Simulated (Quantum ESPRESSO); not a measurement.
Cu3N under changes of volume

One of the cells (13.794 Å³/atom); the others are scaled copies at fixed shape and fractional positions:

```
Cu N
1.0
     3.80700    0.00000    0.00000
     0.00000    3.80700    0.00000
     0.00000    0.00000    3.80700
Cu N
3 1
Direct
  0.00000 0.00000 0.50000
  0.00000 0.50000 0.00000
  0.50000 0.00000 0.00000
  0.00000 0.00000 0.00000
```

- Program: Quantum ESPRESSO 7.5
- Functional: PBE
- Potentials or basis: SSSP 1.3 efficiency PBE
- Cutoff: 816 eV
- Density cutoff: 6531 eV
- k mesh: 7 × 7 × 7
- Occupations: fermi-dirac, width 0.05 eV
- Spin: no spin polarisation

```csv
volume (Å³/atom),energy over the lowest point (meV/atom),pressure (GPa),gap on the mesh (eV)
12.966,33.11,10.8,0.88
13.242,17.22,7.4,0.91
13.518,?,?,?
13.794,1.23,1.8,0.97
14.070,0.00,-0.6,1.00
14.346,2.65,-2.7,1.03
14.622,8.76,-4.6,1.06
```

Task: What does the run at 13.518 Å³/atom give?

Result: Energy over the lowest point 6.80 meV/atom; pressure 4.5 GPa; gap on the mesh 0.94 eV.

Worked out: A Birch-Murnaghan fit of order 3 (a polynomial in V^(-2/3)) to the other rows has its minimum at 14.01 Å³/atom with B0 = V·E''(V) = 117 GPa and B' = 4.8. It gives 6.79 meV/atom at 13.518 Å³/atom, against the run's 6.80, and -dE/dV = 4.6 GPa, against 4.5. A straight line through the other rows of the gap, of slope 1.5 eV per unit of ln V, gives 0.94 eV, against the run's 0.94.

Energies are extrapolated to zero smearing.

Caveats: an odd mesh through Γ misses points on the zone boundary, where band edges often lie.

Time and hardware: 7 timed runs behind this (PBE single point; inputs of 4 atoms) took 40 to 49 s of wall time each (median 43 s), on one thread of Arm Neoverse V1. Launch command: `OMP_NUM_THREADS=1 pw.x -in pw.in > pw.out`. The hosts were shared with other jobs, which can slow a run.
